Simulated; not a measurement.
**What DFT gives for Sr2YReO6**

```
Re O Y Sr
1.0
     0.00000    4.13642    4.13642
     4.13642    0.00000    4.13642
     4.13642    4.13642    0.00000
Re O Y Sr
1 6 1 2
Direct
  0.00000 0.00000 0.00000
  0.75000 0.25000 0.25000
  0.25000 0.75000 0.25000
  0.25000 0.75000 0.75000
  0.75000 0.25000 0.75000
  0.25000 0.25000 0.75000
  0.75000 0.75000 0.25000
  0.50000 0.50000 0.50000
  0.25000 0.25000 0.25000
  0.75000 0.75000 0.75000
```

Method: PBE, no spin polarisation; PAW, plane waves to 420 eV, 6×6×6 Γ-centred mesh, cold occupations (width 0.0499 eV), atoms fixed.

Is there a gap?

It is a metal, with about 6.4 states/eV a cell as the mean within 0.25 eV of the Fermi level, mostly Re d (65 %) and O p (28 %).

Which atom feels the largest force, and which way?

The largest is on O2 (and as large on other atoms): 4.56 eV/Å, components (-4.56, 0.00, 0.00). It makes 0° with the line to a nearest neighbour, Re1 at 2.07 Å, pointing towards it.

Is the cell too large or too small?

The pressure is 0.7 GPa (compression positive), so with the atoms held at these fractions the cell would first expand; the forces are large, so a full relaxation may end otherwise.

What is the formation energy?

-2.42 eV an atom against the elements' usual phases (free molecules for gases, crystals otherwise, with no correction for O₂ or N₂), so it is bound against them; other compounds may still compete. Relaxing would lower it.

What do density and ELF say about some of the short contacts?

Re–O at 2.07 Å: least valence density 0.76 e/Å³ and ELF 0.27 there. O–Y at 2.07 Å: least valence density 0.65 e/Å³ and ELF 0.17 there. Sr–O at 2.92 Å: least valence density 0.10 e/Å³ and ELF 0.04 there. These are pseudo-fields; inside the PAW spheres they differ from the all-electron ones.

Origin: a database entry at a rescaled volume. Caveats: many states at the Fermi level without spin polarisation, so a magnetic state may lie lower; the Fermi level lies in a narrow band between gaps, which spin or distortion may split; correlation that this level lacks may open a gap in such a compound; forces this large suggest misplaced atoms in the database entry; atoms or cell far from equilibrium.

The run behind this (10 atoms in its input) took 86 s (wall time) on one thread (processor not recorded). The program was a development build.
